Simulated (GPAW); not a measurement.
Input of a GPAW 26.7.0 run:

Contents of run.py:

```python
import numpy as np
from ase import Atoms
from ase.dft.bandgap import bandgap
from ase.io import write
from gpaw import GPAW, PW
from gpaw.response.df import DielectricFunction

atoms = Atoms(['Ga', 'Ga', 'P', 'P'],
              cell=[[3.8922736148, 0.0, 0.0],
                    [-1.9461368074, 3.3708078289, 0.0],
                    [0.0, 0.0, 6.4162703492]],
              scaled_positions=[[0.3333333333, 0.6666666667, 0.00005449],
                                [0.6666666667, 0.3333333333, 0.50005449],
                                [0.3333333333, 0.6666666667, 0.37394551],
                                [0.6666666667, 0.3333333333, 0.87394551]],
              pbc=True)

calc = GPAW(mode=PW(500),
            xc='PBE',
            kpts={'size': (6, 6, 4), 'gamma': True},
            occupations={'name': 'fermi-dirac', 'width': 0.001},
            nbands=18,
            convergence={'density': 1e-06},
            maxiter=150,
            txt='gpaw.txt')
atoms.calc = calc
energy = atoms.get_potential_energy()
calc.write('gs.gpw')
write('result.traj', atoms)
print(f'Energy: {energy:.6f} eV')
print('Fermi level:', round(calc.get_fermi_level(), 4), 'eV')
print(f'Gap: {bandgap(calc)[0]:.4f} eV, direct: {bandgap(calc, direct=True)[0]:.4f} eV')

for size in [(13, 13, 7), (18, 18, 10)]:
    name = 'x'.join(str(n) for n in size)
    dense = calc.fixed_density(kpts={'size': size, 'gamma': True},
                               nbands=46, convergence={'bands': 40},
                               update_fermi_level=True, txt=f'dense-{name}.txt')
    dense.write(f'{name}.gpw', mode='all')
    df = DielectricFunction(f'{name}.gpw', frequencies=np.array([0.0]), hilbert=False, eta=0.001,
                            ecut=80, nbands=40, intraband=False, txt=f'df-{name}.txt')
    for xc in ['RPA', 'Bootstrap', 'ALDA_X']:
        for direction in ['x', 'y', 'z', [0, 1, 1], [1, 0, 1], [1, 1, 0]]:
            e0, e = df.get_macroscopic_dielectric_constant(xc=xc, direction=direction)
            print(f'{name} {xc} {direction}: {e0:.4f} without, {e:.4f} with local fields')
```

Potentials or basis: GPAW PAW data sets (gpaw-data 1.2.1), pw.

Run with:

```sh
$ OMP_NUM_THREADS=1 python run.py
```

Task: Predict the electronic dielectric tensor (diagonal).

Result: 9.26, 9.26, 9.60.

Task: Estimate the band gap on the k mesh.

Result: 1.31 eV, direct.

Electronic dielectric tensor:
```
9.26 0.00 0.00
0.00 9.26 0.00
0.00 0.00 9.60
```

Caveat: the long-wavelength limit can be off by a per cent or two. A k mesh can miss the band edges.

Timing: the GPAW run behind this (4 atoms in its input) took 22 min on one thread of Arm Neoverse V1. The host was shared with other jobs.
